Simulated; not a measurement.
Debugging an equation of state with a fit of Cu2Sb, space group P4/nmm (unnamed code through its Python package).

The script, `cu2sb_eos.py`:
```python
"""Bulk modulus of Cu2Sb from an E(V) curve."""

import dft as az
import numpy as np

VECTORS = np.array([
    [4.0006, 0.0, 0.0],
    [0.0, 4.0006, 0.0],
    [0.0, 0.0, 6.1043],
])
SITES = [
    ("Cu", (0.0, 0.0, 0.0)),
    ("Cu", (0.5, 0.5, 0.0)),
    ("Cu", (0.5, 0.0, 0.27)),
    ("Cu", (0.0, 0.5, 0.73)),
    ("Sb", (0.5, 0.0, 0.7)),
    ("Sb", (0.0, 0.5, 0.3)),
]


def build(cell):
    crystal = az.Crystal(lattice=az.Lattice.of(cell))
    for symbol, position in SITES:
        crystal = crystal.atom(symbol, position)
    return crystal

# scale the volume, keep shape and fractions
volumes, energies = [], []
for scale in np.linspace(0.88, 1.12, 7):
    cell = VECTORS * scale ** (1 / 3)
    model = (
        build(cell).calculation()
        .functional("lda")
        .occupations("cold", width=0.1)
        .scf(tolerance=1e-10)
        .basis(510)
        .kpoints(6, 6, 4)
    )
    data = model.run(threads=1).report
    volumes.append(abs(np.linalg.det(cell)) / len(SITES))
    energies.append(data["free_energy_ev"] / len(SITES))
    print(f"V = {volumes[-1]:8.4f} A^3/atom  F = {energies[-1]:.5f} eV/atom")

# third-order Birch-Murnaghan: a cubic in V^(-2/3)
x = np.array(volumes) ** (-2 / 3)
poly = np.polynomial.Polynomial.fit(x, energies, 3).convert()
roots = poly.deriv().roots()
x0 = min((r.real for r in roots if abs(r.imag) < 1e-9 and poly.deriv(2)(r.real) > 0), key=lambda r: abs(r - x.mean()))
v0 = x0 ** -1.5
b0 = 4 / 9 * poly.deriv(2)(x0) * v0 ** (-7 / 3) * 1.6021766
b1 = 4 + 2 / 3 * x0 * poly.deriv(3)(x0) / poly.deriv(2)(x0)
print(f"V0 = {v0:.4f} A^3/atom, B0 = {b0:.1f} GPa, dB/dP = {b1:.2f}")
```

```console
$ python cu2sb_eos.py
V =  14.3291 A^3/atom  F = -6482.37381 eV/atom
V =  14.9804 A^3/atom  F = -6482.39698 eV/atom
V =  15.6317 A^3/atom  F = -6482.39568 eV/atom
V =  16.2830 A^3/atom  F = -6482.37528 eV/atom
V =  16.9343 A^3/atom  F = -6482.33999 eV/atom
V =  17.5857 A^3/atom  F = -6482.29315 eV/atom
V =  18.2370 A^3/atom  F = -6482.23745 eV/atom
V0 = 15.2596 A^3/atom, B0 = 1.3 GPa, dB/dP = 4.86
```

No error stopped it. What is wrong with the input all the same?

The fault: 1 eV per cubic angstrom is 160.21766 GPa, and another factor was typed. The change:

```diff
--- before
+++ after
@@ -49,3 +49,3 @@
 v0 = x0 ** -1.5
-b0 = 4 / 9 * poly.deriv(2)(x0) * v0 ** (-7 / 3) * 1.6021766
+b0 = 4 / 9 * poly.deriv(2)(x0) * v0 ** (-7 / 3) * 160.21766
 b1 = 4 + 2 / 3 * x0 * poly.deriv(3)(x0) / poly.deriv(2)(x0)
```

After the fix:

Output of `python cu2sb_eos.py`:
```text
V =  14.3291 A^3/atom  F = -6482.37381 eV/atom
V =  14.9804 A^3/atom  F = -6482.39698 eV/atom
V =  15.6317 A^3/atom  F = -6482.39568 eV/atom
V =  16.2830 A^3/atom  F = -6482.37528 eV/atom
V =  16.9343 A^3/atom  F = -6482.33999 eV/atom
V =  17.5857 A^3/atom  F = -6482.29315 eV/atom
V =  18.2370 A^3/atom  F = -6482.23745 eV/atom
V0 = 15.2596 A^3/atom, B0 = 126.2 GPa, dB/dP = 4.86
```

Reading the output:
- Absolute energies stand on the zero of these potentials, so only differences at equal settings mean something.
- Shape and fractional positions are held along the curve, so the bulk modulus is an upper value where they are free to relax, by a factor of two or more in layered or hydrogen-bonded cells.
- The mesh is modest for a metal, so energies can be off by several to tens of meV an atom and pressures by half a GPa or more; differences at equal mesh fare better.
- The structure is a deposited one; some such entries were measured under pressure or heat, so a shift against it needn't be the functional's error alone.
- Run time: 110 s on 1 thread of Arm Neoverse V1, with other jobs on the host, peak memory 0.56 GiB.
